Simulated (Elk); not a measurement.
**CsBr under changes of volume**

One of the cells (41.278 Å³/atom); the others are scaled copies at fixed shape and fractional positions:

```
Cs Br
1.0
     4.35427    0.00000    0.00000
     0.00000    4.35427    0.00000
     0.00000    0.00000    4.35427
Cs Br
1 1
Cartesian
  0.0000 0.0000 0.0000
  2.1771 2.1771 2.1771
```

The cell comes from a database or a generator and needn't be the stable form of this composition.

```yaml
Program: Elk 11.2.3 (patched build)
Functional: PBE
Potentials_or_basis: APW+lo converged
rgkmax: 10
k_mesh: 6 × 6 × 6
Occupations: fermi-dirac, width 0.05 eV
Spin: no spin polarisation
```

| volume (Å³/atom) | energy over the lowest point (meV/atom) | gap on the mesh (eV) |
| --- | --- | --- |
| 38.040 | ? | ? |
| 38.850 | 12.68 | 4.58 |
| 39.659 | 7.10 | 4.50 |
| 41.278 | 0.94 | 4.35 |
| 42.087 | 0.00 | 4.28 |
| 42.896 | 0.25 | 4.21 |

Q: What does the run at 38.040 Å³/atom give?

A: Energy over the lowest point 20.22 meV/atom; gap on the mesh 4.66 eV.

Worked out: A Birch-Murnaghan fit of order 3 (a polynomial in V^(-2/3)) to the other rows has its minimum at 42.31 Å³/atom with B0 = V·E''(V) = 12.0 GPa and B' = 5.4. It gives 20.24 meV/atom at 38.040 Å³/atom, against the run's 20.22. A straight line through the other rows of the gap, of slope -3.73 eV per unit of ln V, extrapolates to 4.66 eV, against the run's 4.66.

Energies are extrapolated to zero smearing.

Caveats: spin-orbit coupling is left out, which moves the levels of the heavy elements.

A mesh can miss the band edges.

Run times: 6 timed runs behind this (PBE equation of state; inputs of 2 atoms) took 28 to 33 s of wall time each (median 30 s), on 4 threads of Arm Neoverse V1. Launch command: `OMP_NUM_THREADS=4 elk`. The hosts were shared with other jobs, which can slow a run.
